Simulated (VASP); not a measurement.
Wanted: the native input for a VASP 6.6.1 run.

```yaml
Task: relaxation of cell and atoms
Functional: LDA
Potentials_or_basis: VASP PAW LDA potentials, release 64 (Pt, Cu)
Cutoff: 600 eV
k_mesh: 10 × 10 × 10
Occupations: fermi-dirac, width 0.05 eV
Spin: no spin polarisation
Ladder: gaps
Further_INCAR_settings: ALGO = Fast; EDIFF = 1e-07; IBRION = 2; EDIFFG = -0.01; NSW = 60; ISIF = 3
```

The structure of CuPt lies in POSCAR:

```
CuPt
1.0
    1.3622969706      0.7865225227      4.2444549900
   -1.3622969706      0.7865225227      4.2444549900
    0.0000000000     -1.5730450454      4.2444549900
Pt Cu
1 1
Direct
    0.5000000000      0.5000000000      0.5000000000
    0.0000000000      0.0000000000      0.0000000000
```

The cell comes from a database or a generator and needn't be the stable form of this composition.

These files were run (other wordings do the same):

INCAR

```
PREC = Accurate ; ENCUT = 600
EDIFF = 1E-7 ; ISMEAR = -1
SIGMA = 0.05 ; LREAL = False
LASPH = True ; NELM = 80
ALGO = Fast ; ISIF = 3
LWAVE = False ; LCHARG = False
IBRION = 2 ; NSW = 60
EDIFFG = -0.01
```

KPOINTS

```
regular mesh
0
Gamma
  10 10 10
```

Potentials or basis: VASP PAW LDA potentials, release 64 (Pt, Cu).

Launch:

```sh
$ cat potpaw_LDA.64/Pt/POTCAR potpaw_LDA.64/Cu/POTCAR > POTCAR
$ mpirun -np 1 vasp_std > vasp.out
```

Results of the run:

* Relaxed volume: 13.12 Å³/atom
* Relaxed cell: a = 4.489 Å, b = 4.489 Å, c = 4.489 Å, α = 34.75°, β = 34.75°, γ = 34.75°
* Space group after relaxing (to 0.05 Å): R-3m (No. 166)
* Energy gained by relaxing: 15.6 meV/atom
* Ionic steps: 9
* Pressure after relaxing: 0.0 GPa
* Band gap on the k mesh: none (metal or under the smearing width)

Wall time 9 min on 1 thread of AMD EPYC 9R45 (Zen 5) (shared host), peak memory 0.23 GiB.
